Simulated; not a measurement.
A calculation with the program of Cu2S (native input, structure typed inline):

File input.yaml:

```yaml
crystal:
  lattice:
    - [0.0, 2.776478, 2.776478]
    - [2.776478, 0.0, 2.776478]
    - [2.776478, 2.776478, 0.0]
  atoms:
    - { symbol: Cu, position: [0.25, 0.25, 0.25] }
    - { symbol: Cu, position: [0.75, 0.75, 0.75] }
    - { symbol: S, position: [0.0, 0.0, 0.0] }
hamiltonian:
  xc: { exchange: slater, correlation: vwn5 }
  pseudopotentials: { kind: paw }
kpoints:
  mp_grid: { grid: [8, 8, 8] }
scf:
  occupations: { method: fermi_dirac, width: 0.025 }
  n_extra_bands: 7
output:
  forces: true
  stress: true
  eigenvalues: true
  dos: { projected: true, de: 0.05, nscf_kmesh: { grid: [12, 12, 12] } }
```

Potentials or basis: built-in PAW.

Command:

```sh
$ dft run input.yaml --threads 2 --pin off --max-ram 5120MiB --backend cpu --events-out ev --progress --plain --runs-dir out
```

The cell comes from a database or a generator and needn't be the stable form of this composition.

Question: Write the same calculation in another form: ASE script, structure from a CIF.

Answer: As run:

File run.py:

```python
import json

import ase.io
import numpy as np
import spglib

import dft as az

atoms = ase.io.read("Cu2S.cif")
cell, frac, numbers = spglib.find_primitive((atoms.cell[:], atoms.get_scaled_positions(), atoms.numbers), symprec=1e-5)
atoms = ase.Atoms(numbers, cell=cell, scaled_positions=frac, pbc=True)

calculation = (
    az.Crystal.from_ase(atoms)
    .calculation()
    .kpoints(8, 8, 8)
    .functional(exchange="slater", correlation="vwn5")
    .pseudopotentials(kind="paw")
    .scf(extra_bands=7)
    .occupations(method="fermi_dirac", width=0.025)
    .density()
    .potential()
    .output_files(volumetric_format="npy")
    .electron_localization_function()
    .density_of_states(energy_step=0.05, projected=True, nscf_kmesh=(12, 12, 12))
    .forces()
    .stress()
    .band_table(publish=True)
)
outcome = calculation.run(threads=2, events_out="events.jsonl")

report = outcome.report
for line in open("events.jsonl"):
    event = json.loads(line)
    if event["event"] == "scf_iter":
        d = event["data"]
        print(f"SCF {d['iter']:3d}  HF = {d['harris_foulkes_ev']:.6f} eV  dr2 = {d['dr2_ev']:.2e} eV")
    elif event["event"] in ("relax_step", "md_step"):
        d = event["data"]
        print(f"{event['event']} {d['step']:3d}  E = {d['lagrangian_ev']:.6f} eV")
np.set_printoptions(precision=5, suppress=True, linewidth=110)
print("converged:", report["converged"], "after", report["n_iterations"], "iterations")
print(f"free energy {report['free_energy_ev']:.6f} eV, Fermi level {report['fermi_energy_ev']:.4f} eV")
for key in ("band_edges_ev", "magnetization_mub", "site_moments_mub", "site_moments_nc_mub", "forces_ev_ang",
                "stress_gpa", "kpoints_frac", "eigenvalues_ev"):
    if report.get(key) is not None:
        print(key, np.array(report[key]), sep="\n")
```

File Cu2S.cif:

```cif
data_Cu2S
_cell_length_a 5.55295600
_cell_length_b 5.55295600
_cell_length_c 5.55295600
_cell_angle_alpha 90.00000000
_cell_angle_beta 90.00000000
_cell_angle_gamma 90.00000000
_space_group_name_H-M_alt 'Fm-3m'
_space_group_name_Hall '-F 4 2 3'
_space_group_IT_number 225
loop_
_space_group_symop_operation_xyz
'x,y,z'
'-x,-y,-z'
'-y,x,z'
'y,-x,-z'
'-x,-y,z'
'x,y,-z'
'y,-x,z'
'-y,x,-z'
'x,-y,-z'
'-x,y,z'
'-y,-x,-z'
'y,x,z'
'-x,y,-z'
'x,-y,z'
'y,x,-z'
'-y,-x,z'
'z,x,y'
'-z,-x,-y'
'z,-y,x'
'-z,y,-x'
'z,-x,-y'
'-z,x,y'
'z,y,-x'
'-z,-y,x'
'-z,x,-y'
'z,-x,y'
'-z,-y,-x'
'z,y,x'
'-z,-x,y'
'z,x,-y'
'-z,y,x'
'z,-y,-x'
'y,z,x'
'-y,-z,-x'
'x,z,-y'
'-x,-z,y'
'-y,z,-x'
'y,-z,x'
'-x,z,y'
'x,-z,-y'
'-y,-z,x'
'y,z,-x'
'-x,-z,-y'
'x,z,y'
'y,-z,-x'
'-y,z,x'
'x,-z,y'
'-x,z,-y'
'x,y+1/2,z+1/2'
'-x,-y+1/2,-z+1/2'
'-y,x+1/2,z+1/2'
'y,-x+1/2,-z+1/2'
'-x,-y+1/2,z+1/2'
'x,y+1/2,-z+1/2'
'y,-x+1/2,z+1/2'
'-y,x+1/2,-z+1/2'
'x,-y+1/2,-z+1/2'
'-x,y+1/2,z+1/2'
'-y,-x+1/2,-z+1/2'
[... 41 lines left out ...]
'-x+1/2,-y,z+1/2'
'x+1/2,y,-z+1/2'
'y+1/2,-x,z+1/2'
'-y+1/2,x,-z+1/2'
'x+1/2,-y,-z+1/2'
'-x+1/2,y,z+1/2'
'-y+1/2,-x,-z+1/2'
'y+1/2,x,z+1/2'
'-x+1/2,y,-z+1/2'
'x+1/2,-y,z+1/2'
'y+1/2,x,-z+1/2'
'-y+1/2,-x,z+1/2'
'z+1/2,x,y+1/2'
'-z+1/2,-x,-y+1/2'
'z+1/2,-y,x+1/2'
'-z+1/2,y,-x+1/2'
'z+1/2,-x,-y+1/2'
'-z+1/2,x,y+1/2'
'z+1/2,y,-x+1/2'
'-z+1/2,-y,x+1/2'
'-z+1/2,x,-y+1/2'
'z+1/2,-x,y+1/2'
'-z+1/2,-y,-x+1/2'
'z+1/2,y,x+1/2'
'-z+1/2,-x,y+1/2'
'z+1/2,x,-y+1/2'
'-z+1/2,y,x+1/2'
'z+1/2,-y,-x+1/2'
'y+1/2,z,x+1/2'
'-y+1/2,-z,-x+1/2'
'x+1/2,z,-y+1/2'
'-x+1/2,-z,y+1/2'
'-y+1/2,z,-x+1/2'
'y+1/2,-z,x+1/2'
'-x+1/2,z,y+1/2'
'x+1/2,-z,-y+1/2'
'-y+1/2,-z,x+1/2'
'y+1/2,z,-x+1/2'
'-x+1/2,-z,-y+1/2'
'x+1/2,z,y+1/2'
'y+1/2,-z,-x+1/2'
'-y+1/2,z,x+1/2'
'x+1/2,-z,y+1/2'
'-x+1/2,z,-y+1/2'
'x+1/2,y+1/2,z'
'-x+1/2,-y+1/2,-z'
'-y+1/2,x+1/2,z'
'y+1/2,-x+1/2,-z'
'-x+1/2,-y+1/2,z'
'x+1/2,y+1/2,-z'
'y+1/2,-x+1/2,z'
'-y+1/2,x+1/2,-z'
'x+1/2,-y+1/2,-z'
'-x+1/2,y+1/2,z'
'-y+1/2,-x+1/2,-z'
'y+1/2,x+1/2,z'
'-x+1/2,y+1/2,-z'
'x+1/2,-y+1/2,z'
'y+1/2,x+1/2,-z'
'-y+1/2,-x+1/2,z'
'z+1/2,x+1/2,y'
'-z+1/2,-x+1/2,-y'
'z+1/2,-y+1/2,x'
'-z+1/2,y+1/2,-x'
'z+1/2,-x+1/2,-y'
'-z+1/2,x+1/2,y'
'z+1/2,y+1/2,-x'
'-z+1/2,-y+1/2,x'
'-z+1/2,x+1/2,-y'
'z+1/2,-x+1/2,y'
'-z+1/2,-y+1/2,-x'
'z+1/2,y+1/2,x'
'-z+1/2,-x+1/2,y'
'z+1/2,x+1/2,-y'
'-z+1/2,y+1/2,x'
'z+1/2,-y+1/2,-x'
'y+1/2,z+1/2,x'
'-y+1/2,-z+1/2,-x'
'x+1/2,z+1/2,-y'
'-x+1/2,-z+1/2,y'
'-y+1/2,z+1/2,-x'
'y+1/2,-z+1/2,x'
'-x+1/2,z+1/2,y'
'x+1/2,-z+1/2,-y'
'-y+1/2,-z+1/2,x'
'y+1/2,z+1/2,-x'
'-x+1/2,-z+1/2,-y'
'x+1/2,z+1/2,y'
'y+1/2,-z+1/2,-x'
'-y+1/2,z+1/2,x'
'x+1/2,-z+1/2,y'
'-x+1/2,z+1/2,-y'
loop_
_atom_site_label
_atom_site_type_symbol
_atom_site_symmetry_multiplicity
_atom_site_Wyckoff_symbol
_atom_site_fract_x
_atom_site_fract_y
_atom_site_fract_z
_atom_site_occupancy
Cu1 Cu 8 c 0.2500000000 0.7500000000 0.7500000000 1
S1 S 4 a 0.0000000000 0.0000000000 0.0000000000 1
```

Potentials or basis: built-in PAW.

The run is started by

```console
$ python run.py
```

Both were run:

|  | native input, structure typed inline | ASE script, structure from a CIF |
| --- | --- | --- |
| Pressure | -8.6 GPa | -8.6 GPa |
| Band gap on the k mesh | none (metal or under the smearing width) | none (metal or under the smearing width) |
| Density of states at the Fermi level | 0.01 states/eV per cell | 0.01 states/eV per cell |

Keys that steer only the numerical path or the files written may differ.

Caveat: the run has no spin polarisation.

Cost: of two timed runs behind this (inputs of 3 atoms), the shorter needed 3.4 s of wall time and the longer 4.5 s, on 2 threads of Arm Neoverse V1. The hosts were shared, so the times are rough. The program was a development build.
